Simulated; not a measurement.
A run of the program is set up as follows.

Contents of input.yaml:

```yaml
crystal:
  lattice:
    - [3.053, 0.0, 0.0]
    - [0.0, 3.053, 0.0]
    - [0.0, 0.0, 3.389]
  atoms:
    - { symbol: Ta, position: [0.5, 0.5, 0.5] }
    - { symbol: Ru, position: [0.0, 0.0, 0.0] }
kpoints:
  mp_grid: { grid: [9, 9, 8] }
scf:
  occupations: { method: fermi_dirac, width: 0.05 }
hamiltonian:
  xc: pbesol
  pseudopotentials: { kind: all_electron, lapw: { basis_error: 0.001 } }
output:
  forces: true
  stress: true
  eigenvalues: true
```

Potentials or basis: all-electron LAPW, scalar-relativistic.

The run is started by

```bash
$ dft run input.yaml --threads 1 --pin off --max-ram 3072MiB --backend cpu --events-out ev --progress --plain --runs-dir out
```

Question: Estimate the pressure.

Answer: -5.0 GPa.

Question: Predict the band gap on the k mesh.

Answer: None (metal or under the smearing width).

Stress tensor (GPa, compression positive):
```
-5.27  0.00  0.00
 0.00 -5.27  0.00
 0.00  0.00 -4.35
```

The run has no spin-orbit coupling, so splittings on Ta are missing.

Run time: the PBEsol single point behind this (2 atoms in its input) took 53 s of wall time on one thread of AMD EPYC (Zen 3), with a peak memory of 0.49 GiB. The host was shared with other jobs. The program was a development build.
